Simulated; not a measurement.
# Band transport in InGa$_{3}$N$_{4}$

Theory: DFT LDA, scalar-relativistic, plane waves, PAW. Cutoff 420 eV, 12×12×4 k-points (Γ-centred), Gaussian smearing of 0.02 eV. No spin polarisation.

The cell, relaxed at this level:
```
CELL_PARAMETERS angstrom
3.23155 0.00000 0.00000
-1.61578 2.79861 0.00000
0.00000 0.00000 10.62190
ATOMIC_POSITIONS crystal
In 0.00000 0.00000 0.99758
Ga 0.66667 0.33333 0.25941
Ga 0.66667 0.33333 0.73789
Ga 0.00000 0.00000 0.49849
N 0.66667 0.33333 0.08015
N 0.66667 0.33333 0.55617
N 0.00000 0.00000 0.31686
N 0.00000 0.00000 0.79526
```

Constant relaxation time and rigid bands. The levels are interpolated over the whole zone and filled by a Fermi function at the stated temperature, with the chemical potential set by the electron count. The Kohn–Sham gap on the mesh is 0.85 eV and isn't corrected.

(1) Give the Seebeck coefficient (μV/K; xx, yy, zz) and the conductivity masses (m_e; principal values, sorted) at 300 K against doping (cm⁻³).

(2) At 10¹⁸ cm⁻³, which carrier is lighter?

Answers

(1)
| doping | S | m* |
| --- | --- | --- |
| n 1e18 | -244 -244 -245 | 0.14 0.16 0.16 |
| n 1e19 | -89 -89 -90 | 0.16 0.17 0.17 |
| n 1e20 | -26 -26 -26 | 0.23 0.26 0.26 |
| n 1e21 | -9 -9 13 | 0.58 0.58 1.11 |
| p 1e18 | 629 629 576 | 1.05 1.05 31.15 |
| p 1e19 | 431 431 379 | 1.05 1.05 31.61 |
| p 1e20 | 233 233 188 | 1.05 1.05 36.11 |
| p 1e21 | 56 56 64 | 1.08 1.08 51.51 |

(2) Electrons, 0.15 against 1.55 m_e (harmonic means of the principal values).

Whether InGa3N4 exists in this form wasn't checked.

Cost: 1 run of about 88 core-minutes, on Intel Xeon Processor @ 2.50GHz (Skylake/Cascade Lake) (shared hosts).